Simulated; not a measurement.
## Si: the effect of functional

The system is Si.

```
CELL_PARAMETERS angstrom
-1.64832 1.64832 1.33770
1.64832 -1.64832 1.33770
1.64832 1.64832 -1.33770
ATOMIC_POSITIONS crystal
Si 0.00000 0.00000 0.00000
```

This isn't the form of Si at room conditions, which is diamond.

The cell isn't the ideal one: volume scaled by 1.04.

Alike in all runs:

```yaml
Program: an electronic-structure code
Task: single point
Potentials_or_basis: all-electron LAPW, scalar-relativistic
Basis_error_allowed: 0.001 eV/atom
k_mesh: 13 × 13 × 13
Occupations: fermi-dirac, width 0.05 eV
Spin: no spin polarisation
```

```tsv
functional	cutoff	pressure (GPa)
LDA	148 eV (chosen from the basis error)	-3.5
PBEsol	147 eV (chosen from the basis error)	?
r2SCAN	147 eV (chosen from the basis error)	-3.4
```

**Question.** What does the run with functional PBEsol give?

**Answer.** Pressure -2.7 GPa.

Wall-clock times: LDA single point, 8.3 s; PBEsol single point, 8.7 s; r2SCAN single point, 9.3 s. They ran on one thread of Arm Neoverse N1. The times give a sense of scale, and aren't a controlled comparison. The hosts were shared with other jobs. The program was a development build.
